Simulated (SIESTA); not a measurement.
# MgSiP2 under changes of volume

One of the cells (20.650 Å³/atom); the others are scaled copies at fixed shape and fractional positions:

```
P Si Mg
1.0
    -2.86050    2.86050    5.04750
     2.86050   -2.86050    5.04750
     2.86050    2.86050   -5.04750
P Si Mg
4 2 2
Direct
  0.14500 0.62500 0.02000
  0.87500 0.85500 0.48000
  0.60500 0.12500 0.98000
  0.37500 0.39500 0.52000
  0.75000 0.25000 0.50000
  0.00000 0.00000 0.00000
  0.25000 0.75000 0.50000
  0.50000 0.50000 0.00000
```

```yaml
Program: SIESTA 5.4.2
Functional: LDA
Potentials_or_basis: PseudoDojo 0.4 standard (LDA files)
Basis: DZP (energy shift 0.003 Ry; two zetas on semicore shells)
Grid_cutoff: 800 Ry
Energy_shift: 0.003 Ry
k_mesh: 5 × 5 × 5
Occupations: fermi-dirac, width 0.05 eV
Spin: no spin polarisation
```

| volume (Å³/atom) | energy over the lowest point (meV/atom) | pressure (GPa) | gap on the mesh (eV) | largest force (eV/Å) |
| --- | --- | --- | --- | --- |
| 19.411 | 27.53 | 6.3 | 0.43 | 4.334 |
| 19.824 | ? | ? | ? | ? |
| 20.237 | 5.15 | 2.6 | 0.53 | 4.092 |
| 20.650 | 0.63 | 1.0 | 0.58 | 3.976 |
| 21.063 | 0.00 | -0.5 | 0.59 | 3.864 |
| 21.477 | 2.88 | -1.7 | 0.59 | 3.755 |
| 21.890 | 8.92 | -2.9 | 0.58 | 3.650 |

What does the run at 19.824 Å³/atom give?

Energy over the lowest point 13.96 meV/atom; pressure 4.3 GPa; gap on the mesh 0.48 eV; largest force 4.211 eV/Å.

Worked out: A Birch-Murnaghan fit of order 3 (a polynomial in V^(-2/3)) to the other rows has its minimum at 20.93 Å³/atom with B0 = V·E''(V) = 71 GPa and B' = 4.2 at fixed shape and positions, which overstates the stiffness. It gives 13.96 meV/atom at 19.824 Å³/atom, against the run's 13.96, and -dE/dV = 4.3 GPa, against 4.3. A parabola through the other rows of the gap, of slope 2.68 eV per unit of ln V there, gives 0.49 eV, against the run's 0.48.

Energies are extrapolated to zero smearing.

Caveats: an odd mesh through Γ misses points on the zone boundary, where band edges often lie; the basis of atomic orbitals isn't converged, which shifts pressures, moduli and gaps; forces of over 1 eV/Å show positions far from the minimum, so gaps and moduli don't describe the material at rest.

Time and hardware: 7 timed runs behind this (LDA single point; inputs of 8 atoms) took 91 s to 1.8 min of wall time each (median 1.7 min), on one thread of Arm Neoverse V2. Launch command of the longest: `siesta MgSiP2.fdf > MgSiP2.out 2>&1`. The hosts were shared with other jobs, which can slow a run.
